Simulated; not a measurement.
Crystal: MgTe.

```
Te Mg
1.0
     4.52000    0.00000    0.00000
    -2.26000    3.91443    0.00000
     0.00000    0.00000    7.33000
Te Mg
2 2
Direct
  0.66667 0.33333 0.88500
  0.33333 0.66667 0.38500
  0.66667 0.33333 0.50000
  0.33333 0.66667 0.00000
```

Base run:

```yaml
Program: an electronic-structure code
Functional: BLYP
Potentials_or_basis: built-in PAW
Cutoff: "420 eV (not typed: the program's choice for these potentials)"
k_mesh: 7 × 7 × 4
Occupations: fermi-dirac, width 0.05 eV
Spin: no spin polarisation
```

Its results: band gap on the k mesh 2.65 eV, direct; pressure 3.7 GPa; largest force 0.243 eV/Å.

Problem. After a change of settings the same cell gave: band gap on the k mesh 2.75 eV, direct; pressure 3.7 GPa; largest force 0.238 eV/Å. Which change was it?
A. functional from BLYP to PBE; occupations from fermi-dirac, width 0.05 eV to gaussian, width 0.012 eV
B. functional from BLYP to r2SCAN; cutoff from 420 eV (not typed: the program's choice for these potentials) to 500 eV (not typed: the program's choice for these potentials)
C. functional from BLYP to RPBE

Solution. C.

Caveats: spin-orbit coupling is left out, which moves the levels of the heavy elements; the PAW data sets come from PBE, with cores solved anew for the run's functional, which leaves a small shift of forces and pressure.

Timing: 5 timed runs behind this (inputs of 4 atoms) took 4.7 to 35 s of wall time each (median 24 s), on one thread of Intel Xeon at 2.3 GHz. Among them: PBE single point, 4.7 s; RPBE band structure, 23 s; BLYP band structure, 24 s; r2SCAN band structure, 35 s. This isn't a like-for-like benchmark. The hosts were shared with other jobs. The program was a development build.
